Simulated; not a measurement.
# TiRh: band structure with PBEsol

The system is TiRh.

```xyz
2
Lattice="3.1152 0.0000 0.0000 0.0000 3.1152 0.0000 0.0000 0.0000 3.1152" Properties=species:S:1:pos:R:3 pbc="T T T"
Rh    0.0000    0.0000    0.0000
Ti    1.5576    1.5576    1.5576
```

The cell comes from a database or a generator and needn't be the stable form of this composition.

| Quantity | Value |
| --- | --- |
| Program | unnamed code |
| Task | band structure |
| Functional | PBEsol |
| Potentials or basis | built-in PAW |
| Cutoff | 420 eV (not typed: the program's choice for these potentials) |
| k mesh | 9 × 9 × 9 |
| Occupations | fermi-dirac, width 0.05 eV |
| Spin | spin-orbit coupling, no magnetisation |
| Path | [["G", "X", "M", "G", "R", "X"], ["M", "R"]] |
| Points for each segment of the path | 14 |

* Pressure: -7.9 GPa
* Band gap on the k mesh: none (metal or under the smearing width)

Levels at the corners of the path, in eV from the Fermi level:
| point | band 28 | band 29 | band 30 | band 31 | band 32 | band 33 |
| --- | --- | --- | --- | --- | --- | --- |
| Γ | -2.21 | 0.76 | 0.76 | 0.76 | 0.76 | 2.39 |
| X | -1.69 | -1.13 | -1.13 | 0.23 | 0.23 | 0.29 |
| M | -0.09 | 0.52 | 0.52 | 0.72 | 0.72 | 1.16 |
| Γ | -2.21 | 0.76 | 0.76 | 0.76 | 0.76 | 2.39 |
| R | -1.77 | -0.79 | -0.79 | -0.79 | -0.79 | 2.38 |
| X | -1.69 | -1.13 | -1.13 | 0.23 | 0.23 | 0.29 |
| M | -0.09 | 0.52 | 0.52 | 0.72 | 0.72 | 1.16 |
| R | -1.77 | -0.79 | -0.79 | -0.79 | -0.79 | 2.38 |

Wall time 12 s on 2 threads of Arm Neoverse V1, on a shared host, peak memory 0.46 GiB.

Caveat: the PAW data sets come from PBE, with cores solved anew for the run's functional, which leaves a small shift of forces and pressure.
